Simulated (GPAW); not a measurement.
Runs of GPAW 26.7.0 on CdS. It takes space group Fm-3m (No. 225, cubic). The conventional cell has a = 5.506 Å, b = 5.506 Å, c = 5.506 Å, α = 90.00°, β = 90.00°, γ = 90.00°. Around Cd (site symmetry m-3m) lie 6 S at 2.75 Å. S (site symmetry m-3m) has 6 Cd at 2.75 Å as nearest neighbours. Measurements of this composition are mostly on another form, of space group No. 186.

| task | level | potentials or basis | spin | cell | k mesh | cutoff (eV) | smearing | random start of the orbitals | maxiter | convergence | displacement | relaxed first | other keys | mesh quality | gap on the mesh (eV) | pressure (GPa) |
| --- | --- | --- | --- | --- | --- | --- | --- | --- | --- | --- | --- | --- | --- | --- | --- | --- |
| Born charges | r2SCAN+D4 | GPAW PAW data sets (gpaw-data 1.2.1), pw | off | relaxed | 4 × 4 × 4 | 510 | fermi-dirac 0.01 eV | yes | 60 | density=1e-06 eigenstates=1e-09 | 0.01 | cell | several, not listed | coarse | 0.69 | 0.0 |
| relaxation of cell and atoms | PBE | GPAW PAW data sets (gpaw-data 1.2.1), pw | off | relaxed to 10 GPa | 8 × 8 × 8 | 600 | fermi-dirac 0.05 eV | - | 150 | density=1e-05 forces=0.0001 | - | - | - | not flagged | 0.21 | 9.9 |
| relaxation of cell and atoms | PBE | GPAW PAW data sets (gpaw-data 1.2.1), pw | off | relaxed to 30 GPa | 8 × 8 × 8 | 600 | fermi-dirac 0.05 eV | - | 150 | density=1e-05 forces=0.0001 | - | - | - | not flagged | 0.11 | 30.0 |
| band structure | PBEsol | PAW data sets generated in the run's folder for this functional, pw | SOC, no magnetisation | as given | 6 × 6 × 6 | 600 | fermi-dirac 0.05 eV | - | 150 | - | - | - | - | not flagged | 0.11 | (a) |
| relaxation of cell and atoms | PBE | GPAW PAW data sets (gpaw-data 1.2.1), pw | off | relaxed to 20 GPa | 8 × 8 × 8 | 600 | fermi-dirac 0.05 eV | - | 150 | density=1e-05 forces=0.0001 | - | - | - | not flagged | 0.16 | 20.0 |

**Question.** Fill in the values left out.

**Answer.** (a) -4.6.

Caveats: some runs use coarse meshes; the real-space grid changes only in steps as the cell moves (some runs); the cutoff is short for stress and forces, so pressures can be off by a GPa or more (some runs); the LO-TO splitting is left out (some runs); the PAW data sets were made with another functional, which shifts forces and pressure a little (some runs); spin-orbit coupling was added after a scalar SCF, so levels and gaps hold it while energy, forces, pressure and moments don't (some runs); this program's spin-orbit splittings come out too wide for heavy elements (some runs).

A k mesh can miss the band edges, and rows without SOC leave out spin-orbit coupling on Cd.

Timing: 5 timed runs behind this (inputs of 2 atoms) needed 60 s to 8 min of wall time each (median 69 s), on one thread of Arm Neoverse V1. Of these: PBEsol band structure, 60 s; PBE cell relaxation (3 runs), 65 to 75 s each. This isn't a like-for-like benchmark. The hosts were shared, so the times are rough.
